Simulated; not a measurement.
Runs of the program on Cd. Symmetry: Im-3m, No. 229, cubic system. The conventional cell has a = 3.569 Å, b = 3.569 Å, c = 3.569 Å, α = 90.00°, β = 90.00°, γ = 90.00°. Cd (site symmetry m-3m) is surrounded by 8 Cd at 3.09 Å. This isn't the form of Cd at room conditions, which is hcp.

| level | gap on the mesh (eV) | pressure (GPa) | relaxed volume (Å³/atom) |
| --- | --- | --- | --- |
| BLYP | none | 0.0 | 27.84 |
| PBEsol | none | 0.0 | 21.25 |
| RPBE | none | 0.0 | 25.16 |
| LDA | none | 0.0 | (a) |
| revPBE | none | 0.0 | (b) |

Alike in all rows: task relaxation of cell and atoms; potentials or basis built-in PAW; no spin polarisation; cell relaxed; k mesh 10 × 10 × 10; cutoff (eV) 420; smearing fermi-dirac 0.05 eV.

Estimate the missing entries.

(a) 20.22; (b) 24.66.

Caveats: the plane-wave basis is chosen anew once the cell has moved, so the energies of steps on either side of that aren't comparable; the PAW data sets come from PBE, with cores solved anew for the run's functional, which leaves a small shift of forces and pressure; the volume moved by over 15 % (some runs).

A k mesh can miss the band edges, and the runs leave out spin-orbit coupling on Cd.

A gap of «none» marks a metal or a gap under the smearing width.

Runs at the PBE level aren't shown here.

Wall-clock times: LDA cell relaxation, 4 s; RPBE cell relaxation, 4 s; revPBE cell relaxation, 4.3 s; PBEsol cell relaxation, 4.4 s; BLYP cell relaxation, 5.1 s. They ran on 2 threads of Intel Xeon Platinum 8259CL (Skylake/Cascade Lake). The times give a sense of scale, and aren't a controlled comparison. The hosts were shared with other jobs. The program was a development build.
